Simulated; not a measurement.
# Clamped-ion strain scan in TiNb

Level of theory: DFT PBE, scalar-relativistic, plane waves, PAW. Settings: plane waves to 420 eV, k-mesh 18×18×10 (Γ-centred), Gaussian smearing 0.15 eV. No spin polarisation. Energies are free energies at this smearing, counted from the undisturbed cell; pressure is positive in compression.

The starting cell (as given, not relaxed at this level; it stands at -0.5 GPa, and it needn't be the usual structure):

```yaml
crystal:
  lattice:
    - [1.64100, -2.31805, 0.00000]
    - [1.64100, 2.31805, 0.00000]
    - [0.00000, 0.00000, 4.64595]
  atoms:
    - { symbol: Ti, position: [0.50000, 0.50000, 0.50000] }
    - { symbol: Nb, position: [0.00000, 0.00000, 0.00000] }
```

The cell is strained by ε times the Voigt pattern (0, 0, 0, 0, 0, 1) (xx, yy, zz, yz, xz, xy; engineering shear) with fractional coordinates fixed. The cell is metallic on the mesh throughout.

```csv
ε,ΔE (meV/atom),"stress summed along the pattern (GPa, tension positive)",pressure (GPa)
-0.1500,48.9,?,?
-0.0750,14.3,-3.32,-0.2
0.0000,0.0,0.00,-0.5
0.0375,3.7,1.78,-0.4
0.1125,30.2,4.26,0.2
```

**Question.** Give the withheld values.

**Answer.** stress summed along the pattern (GPa, tension positive) at ε = -0.1500: -4.88; pressure (GPa) at ε = -0.1500: 0.8.

Run times: 5 of the runs behind this (PBE single point; inputs of 2 atoms) took 23 to 54 s of wall time each (median 40 s), on one thread (processor not recorded). Launch command: `dft run input.yaml --threads 1 --pin off --max-ram 1228MiB --backend cpu --events-out ev --progress --plain --runs-dir out`. The program was a development build.
